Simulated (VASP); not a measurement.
The system is CaGe2Pd2.

```
Ca Ge Pd
1.0
    -2.15458    2.15458    5.05605
     2.15458   -2.15458    5.05605
     2.15458    2.15458   -5.05605
Ca Ge Pd
1 2 2
Cartesian
  0.0000 0.0000 0.0000
  0.0000 0.0000 3.8043
  0.0000 0.0000 6.3078
  0.0000 2.1546 2.5280
  2.1546 0.0000 2.5280
```

The cell is a database's computed one.

```yaml
Program: VASP 6.6.1
Task: relaxation of cell and atoms
Functional: PBEsol
Potentials_or_basis: VASP PAW PBE potentials, release 64 (Ca_sv, Ge_d, Pd)
Cutoff: 600 eV
k_mesh: 12 × 12 × 12
Occupations: gaussian, width 0.1 eV
Spin: no spin polarisation
```

At the start: pressure -2.0 GPa; volume 18.78 Å³/atom.

Problem. Where does the relaxation end?

Solution. Over 11 steps the energy falls by 2.4 meV/atom and the volume is 18.42 Å³/atom (-1.9 %); space group I4/mmm (No. 139, to 0.05 Å).

Step by step:
```
step  energy change (eV)  largest force (eV/Å)  pressure (GPa)  volume (Å³)
   1              0.0000                0.1713           -2.01        93.89
   2             -0.0022                0.1947            1.94        90.73
   3             -0.0117                0.0149            0.00        92.20
   4             -0.0117                0.0187            0.04        92.17
   5             -0.0118                0.0191            0.03        92.16
   6             -0.0120                0.0201            0.04        92.14
   7             -0.0119                0.0216            0.02        92.10
   8             -0.0120                0.0204            0.03        92.13
   9             -0.0120                0.0115           -0.09        92.19
  10             -0.0120                0.0044           -0.03        92.16
  11             -0.0120                0.0022            0.02        92.10
```

Final structure:
```
Ca Ge Pd
1.0
    -2.13525    2.13525    5.04993
     2.13525   -2.13525    5.04993
     2.13525    2.13525   -5.04993
Ca Ge Pd
1 2 2
Direct
  0.00000 0.00000 0.00000
  0.37627 0.37627 0.00000
  0.62373 0.62373 0.00000
  0.75000 0.25000 0.50000
  0.25000 0.75000 0.50000
```

Caveat: the PAW data sets were made with another functional, which shifts forces and pressure a little.

Timing: the PBEsol cell relaxation behind this (5 atoms in its input) took 70 min (wall time) on one MPI rank of Intel Xeon 6975P-C (Granite Rapids). The command was `mpirun -np 1 vasp_std > vasp.out`. The host was shared with other jobs, which can slow a run.
